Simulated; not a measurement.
# Density of states of SnSb

```cif
data_structure
_symmetry_space_group_name_H-M 'R-3m:H'
_symmetry_Int_Tables_number 166
_cell_length_a 4.3068
_cell_length_b 4.3068
_cell_length_c 10.7212
_cell_angle_alpha 90.000
_cell_angle_beta 90.000
_cell_angle_gamma 120.000
_cell_volume 172.22
loop_
_atom_site_label
_atom_site_type_symbol
_atom_site_symmetry_multiplicity
_atom_site_Wyckoff_symbol
_atom_site_fract_x
_atom_site_fract_y
_atom_site_fract_z
_atom_site_occupancy
Sn1 Sn 3 a 0.00000 0.00000 0.00000 1
Sb1 Sb 3 b 0.33333 0.66667 0.16667 1
```

The runs use the primitive cell with vectors (2.153, 1.243, 3.574), (-2.153, 1.243, 3.574), (0.000, -2.487, 3.574) Å, to which the k mesh refers.

The structure is trigonal, space group R-3m (No. 166). Conventional cell: a = 4.307 Å, b = 4.307 Å, c = 10.721 Å, α = 90.00°, β = 90.00°, γ = 120.00°. Sn (site symmetry -3m) is surrounded by 6 Sb at 3.06 Å. Around Sb (site symmetry -3m) lie 6 Sn at 3.06 Å.

The cell is COD entry 9013158, as deposited and not checked against the literature; nothing was relaxed. It is an old determination, and later ones may differ.

No spin–orbit coupling, which matters for the heavy atoms here.

Computed with an electronic-structure code, DFT, PBE, all-electron LAPW, scalar-relativistic.

Sampling and basis: a Γ-centred 12×12×12 k mesh, Fermi–Dirac smearing of 0.05 eV, basis error target 0.5 meV/atom, no spin polarisation.

States per eV and cell, averaged over 0.4 eV, from -5.8 to 1.2 eV, with energies (bin centres) from the Fermi level; empty bins are left out. 

```csv
E (eV),total
-5.7,0.43
-5.3,0.24
-4.9,0.38
-4.5,0.54
-4.1,0.67
-3.7,0.80
-3.3,0.98
-2.9,1.29
-2.5,1.33
-2.1,1.31
-1.7,1.30
-1.3,1.28
-0.9,1.28
-0.5,1.21
-0.1,0.90
0.3,1.23
0.7,0.74
1.1,0.31
```

Run time: the run behind this (2 atoms in its input) needed 71 s (wall time) on one thread (processor not recorded). The program was a development build.
